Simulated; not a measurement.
## Defect calculation, host ZrS2

These are results of an electronic-structure code, DFT PBE, scalar-relativistic, plane waves, PAW, not measurements. (420 eV cutoff, 2×2×2 k-mesh, shifted by half a step, Gaussian smearing of 0.01 eV, collinear spin in charge +1, -1 alone)

Host crystal, relaxed:

```cif
data_structure
_symmetry_space_group_name_H-M 'P 1'
_symmetry_Int_Tables_number 1
_cell_length_a 3.6852
_cell_length_b 3.6852
_cell_length_c 6.7579
_cell_angle_alpha 90.000
_cell_angle_beta 90.000
_cell_angle_gamma 120.000
_cell_volume 79.48
loop_
_atom_site_label
_atom_site_type_symbol
_atom_site_fract_x
_atom_site_fract_y
_atom_site_fract_z
_atom_site_occupancy
Zr1 Zr 0.00000 0.00000 0.00000 1
S1 S 0.66667 0.33333 0.78568 1
S2 S 0.33333 0.66667 0.21432 1
```

Supercell of 27 atoms, rows in host cell vectors: 2 1 1; -1 1 1; -1 -2 1. Atoms relax at the host's cell from a start displaced at random by 0.05 Å near the defect, so other minima may exist. The cell is small, so energies carry finite-size errors of tenths of an eV. The host's Kohn–Sham gap is 1.14 eV. Atoms are taken from and returned to the elements' standard states. Charged cells are corrected for image charges with the computed static dielectric tensor (mean 36.6) and aligned with the host's potential at far atoms (alignment terms reach 0.43 eV; the program doubts the alignment in some charges, where it is up to 0.43 eV). No band-filling term is added, and the Fermi level counts from the host's valence band top.

Starting moments were lost in some runs.

The defect is a foreign atom on a Zr site at (0.000, 0.000, 0.000) of the host cell.

| charge | E_f at the valence band top (eV) | over the neutral state (eV) | moment (μB) | largest move (Å) | atoms near the site |
| --- | --- | --- | --- | --- | --- |
| +1 | 4.01 | 0.02 | 0.00 | 0.21 | 3 S at 2.36 Å, 3 S at 2.37 Å |
| 0 | 3.99 | 0.00 | 0.00 | 0.21 | 5 S at 2.36 Å, 1 S at 2.37 Å |
| -1 | 4.92 | 0.93 | 0.50 | 0.20 | 2 S at 2.38 Å, 4 S at 2.39 Å |

Among the charges computed the stable one is 0 at the valence band top, changing to -1 at 0.93 eV. In charge +1 the extra carrier would gain by moving to a band edge of the host, so it isn't bound in the gap. In charge +1, -1 the cell has partly filled bands: a level of the defect may be part filled, the carrier may sit in the host's bands, or levels may cross between the k points, so transitions that involve it are doubtful. Fractional moments come from partly filled bands of the small cell.

(1) Which element is it? Judge by the nearest distance in charge 0 and covalent radii.
A. Sc
B. Ba
C. K
D. B
E. Si

Answers

(1) E. The nearest neighbour is S at 2.36 Å, and the summed covalent radii with S are 1.89 Å for B, 3.20 Å for Ba, 3.08 Å for K, 2.75 Å for Sc, 2.16 Å for Si, so Si fits best. Bonds can miss such sums by a tenth of an ångström or more.

Timing: 7 of the runs behind this (inputs of 2 to 32 atoms) needed 1.4 s to 2.6 min of wall time each (median 25 s), on 1 to 10 threads of various Arm Neoverse and Intel Xeon processors (where recorded). For example: PBE single point, 9.1 s on 4 threads; PBE relaxation (3 runs), 55 s to 2.6 min each on 4 threads. Launch command of the longest: `dft run input.yaml --threads 4 --pin off --max-ram 10240MiB --backend cpu --events-out ev --progress --plain --runs-dir out`. The times give a sense of scale, and aren't a controlled comparison. Some machines were shared, and the program was a development build.
